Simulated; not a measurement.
Set up this calculation, as the native input.

```yaml
Task: single point
Functional: PBEsol
Potentials_or_basis: all-electron LAPW, scalar-relativistic
Cutoff: 272 eV (chosen from the basis error)
Basis_error_allowed: 0.001 eV/atom
k_mesh: 8 × 8 × 4
Occupations: fermi-dirac, width 0.05 eV
Spin: collinear spin, ferromagnetic start
Starting_moments: "[0.0, 0.0, 3.0] μB"
```

CrBr2:

```xyz
3
Lattice="3.7447 -1.8311 0.0000 3.7447 1.8311 0.0000 -0.7268 0.0000 6.4659" Properties=species:S:1:pos:R:3 pbc="T T T"
Br    2.0956    0.0000    4.9579
Br    4.6669    0.0000    1.5080
Cr    0.0000    0.0000    0.0000
```

The cell is a database's computed one.

These files were run (other wordings do the same):

input.yaml

```yaml
crystal:
  lattice:
    - [3.744669, -1.831055, 0.0]
    - [3.744669, 1.831055, 0.0]
    - [-0.726847, 0.0, 6.465946]
  atoms:
    - { symbol: Br, position: [0.354226, 0.354226, 0.766772] }
    - { symbol: Br, position: [0.645774, 0.645774, 0.233228] }
    - { symbol: Cr, position: [0.0, 0.0, 0.0], spin: 3.0 }
kpoints:
  mp_grid: { grid: [8, 8, 4] }
scf:
  occupations: { method: fermi_dirac, width: 0.05 }
hamiltonian:
  xc: pbesol
  pseudopotentials: { kind: all_electron, lapw: { basis_error: 0.001 } }
magnetization:
  spin_polarized: true
output:
  forces: true
  stress: true
  eigenvalues: true
  populations: true
```

Potentials or basis: all-electron LAPW, scalar-relativistic.

The run is started by

```console
$ dft run input.yaml --threads 4 --pin off --max-ram 12288MiB --backend cpu --events-out ev --progress --plain --runs-dir out
```

It gave:

| Property | Result |
| --- | --- |
| Pressure | -2.4 GPa |
| Largest force | 0.396 eV/Å |
| Band gap on the k mesh | 0.43 eV, indirect (least direct gap 0.64 eV) |
| Net moment | 4.00 μB per cell |
| Absolute moment | 4.21 μB per cell |
| Site moments | Br -0.02; Cr +3.68 μB |
| Loewdin charges | Br -0.29; Cr +0.72 e |

Caveat: this functional lacks dispersion, which binds the layers, so the pressure and a relaxed spacing across them are unreliable.

Wall time 32 s on 4 threads of Arm Neoverse V2, with other jobs on the host, peak memory 0.96 GiB.
